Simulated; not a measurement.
BP: force along direction against displacement

All results are calculated. One atom of a crystal moved along a line, all else fixed, by plane-wave density functional theory with PAW datasets, free energies less that of the undisturbed cell, pressure positive in compression; scalar-relativistic.

The cell before atoms are moved (space group F-43m, No. 216):
```
cell vectors (Å)
   4.5380     0.0000     0.0000
   0.0000    -4.5380     0.0000
   0.0000     0.0000    -4.5380
atoms (fractions of the cell vectors)
B   0.00000  0.50000  0.50000
B   0.50000  0.00000  0.50000
B   0.50000  0.50000  0.00000
B   0.00000  0.00000  0.00000
P   0.75000  0.75000  0.75000
P   0.25000  0.25000  0.75000
P   0.25000  0.75000  0.25000
P   0.75000  0.25000  0.25000
```

Settings of every row: functional PBEsol; dispersion none; spin none; wave cutoff 420 eV; k mesh 6x6x6; occupations gaussian; smearing width 0.05 eV; k shift 0x0x0; start as given; moved atom 5; direction 0.57735, 0.57735, 0.57735 Cartesian unit vector.

Limits: reference crystal is not relaxed; semilocal functionals tend to give too small a gap.

| row | displacement (Å) | force along direction (eV/Å summed over the moved atoms) | energy change (eV a cell) | pressure (GPa) | gap on mesh (eV) |
| --- | --- | --- | --- | --- | --- |
| 1 | -0.3 | 4.50 | 0.781 | -0.39 | 0.689 |
| 2 | -0.225 | ? | ? | ? | ? |
| 3 | -0.15 | 2.78 | 0.222 | -1.483 | 0.625 |
| 4 | -0.075 | 1.52 | 0.0589 | -1.829 | 0.909 |
| 5 | 0 | 0 | 0 | -1.959 | 1.129 |
| 6 | 0.075 | -1.82 | 0.0664 | -1.803 | 1.037 |
| 7 | 0.15 | -4.01 | 0.2828 | -1.277 | 0.922 |
| 8 | 0.225 | -6.68 | 0.6803 | -0.281 | 0.803 |
| 9 | 0.2625 | -8.23 | 0.9593 | 0.428 | 0.76 |
| 10 | 0.3 | -9.97 | 1.3001 | 1.3 | 0.733 |

Question: what force along direction should row 2 give?

Worked fit of force along direction. Take t = displacement, in Å. The shown rows have t = -0.3, -0.15, -0.075, 0, 0.075, 0.15, 0.225, 0.2625, 0.3. Least squares give force along direction = 0.046 − 23.609 × t − 30.4 × t² eV/Å summed over the moved atoms; a straight line predicts inner rows, each left out in turn, worse (root mean square 0.91 against 0.14 eV/Å summed over the moved atoms). The rows lie off it by 0.11, -0.12, -0.13, -0.05, 0.08, 0.17, 0.13, 0.02, -0.20 (root mean square 0.12 eV/Å summed over the moved atoms). The withheld row has t = -0.225, so the fit gives 0.046 − 23.609 × (-0.225) − 30.4 × (-0.225)² = 3.82 eV/Å summed over the moved atoms.

The calculation gave 3.77 eV/Å summed over the moved atoms. The fit lies 0.05 eV/Å summed over the moved atoms (1.3 % of the value, 0.35 % of the column's range) above it; its largest miss of a shown row is 0.20 eV/Å summed over the moved atoms.

The other values of row 2: energy change 0.4693 eV a cell; pressure -0.989 GPa; gap on mesh 0.557 eV.
